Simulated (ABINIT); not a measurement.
**Si: relaxation of cell and atoms with LDA**

Crystal: Si.

```
Si
1.0
    -3.32544    3.32544    1.92239
     3.32544   -3.32544    1.92239
     3.32544    3.32544   -1.92239
Si
4
Direct
  0.82120 0.17880 0.00000
  0.17880 0.82120 0.00000
  0.82120 0.82120 0.64240
  0.17880 0.17880 0.35760
```

This isn't the form of Si at room conditions, which is diamond.

```yaml
Program: ABINIT 10.8.3 (patched build)
Task: relaxation of cell and atoms
Functional: LDA
Potentials_or_basis: JTH PAW LDA v2.0
Cutoff: 408 eV
k_mesh: 8 × 8 × 8
Occupations: fermi-dirac, width 0.05 eV
Spin: no spin polarisation
Cell_freedom_optcell: 2
Cutoff_smearing_ecutsm_Ha: 0.5
Optimiser_ionmov: 22
Force_stop_Ha/bohr: 0.0002
Fine-grid_cutoff: 816.342 eV
```

```yaml
Relaxed_volume: 20.80 Å³/atom
Relaxed_cell: a = 5.044 Å, b = 5.044 Å, c = 5.044 Å, α = 98.22°, β = 98.22°, γ = 135.57°
Space_group_after_relaxing_to_0.05_Å: I4/mmm (No. 139)
Energy_gained_by_relaxing: 2.8 meV/atom
Ionic_steps: 6
Pressure_after_relaxing: 0.0 GPa
Band_gap_on_the_k_mesh: 0.15 eV, indirect (least direct gap 0.28 eV)
Valence_electrons_inside_the_program's_atomic_spheres: Si 1.57 (radii [1.0104] Å)
```

Step by step:
| step | energy change (eV) | largest force (eV/Å) | pressure (GPa) | volume (Å³) |
| --- | --- | --- | --- | --- |
| 1 | 0.0000 | 0.0241 | -1.87 | 85.04 |
| 2 | -0.0050 | 0.0009 | -1.39 | 84.55 |
| 3 | -0.0055 | 0.2774 | 0.27 | 82.87 |
| 4 | -0.0100 | 0.0783 | -0.40 | 83.60 |
| 5 | -0.0106 | 0.0500 | -0.27 | 83.46 |
| 6 | -0.0110 | 0.0005 | 0.01 | 83.19 |

Final structure:
```
Si
1.0
    -3.30210    3.30210    1.90725
     3.30210   -3.30210    1.90725
     3.30210    3.30210   -1.90725
Si
4
Cartesian
  -2.1213 2.1213 1.9072
  2.1213 -2.1213 1.9072
  2.1213 2.1213 1.9072
  1.1808 1.1808 0.0000
```

Levels at points of the mesh, in eV from the valence-band top:
| k point | band 4 | band 5 | band 6 | band 7 | band 8 | band 9 | band 10 | band 11 | band 12 |
| --- | --- | --- | --- | --- | --- | --- | --- | --- | --- |
| (0.00, 0.00, 0.00) | -5.65 | -3.86 | -1.51 | -1.51 | -0.57 | 1.39 | 1.56 | 1.56 | 2.28 |
| (0.50, 0.00, 0.00) | -6.21 | -4.46 | -3.60 | -2.44 | -1.46 | 0.73 | 2.34 | 2.95 | 3.48 |
| (0.50, 0.50, 0.00) | -5.00 | -2.92 | -2.04 | -1.97 | -1.65 | 1.56 | 1.86 | 1.87 | 4.00 |
| (0.50, 0.50, 0.50) | -5.18 | -3.00 | -0.22 | 0.00 | 0.00 | 0.28 | 3.29 | 3.48 | 4.04 |

Wall time 4 min on 1 thread of Arm Neoverse V2, with other jobs on the host, peak memory 0.14 GiB.

A k mesh can miss the band edges.
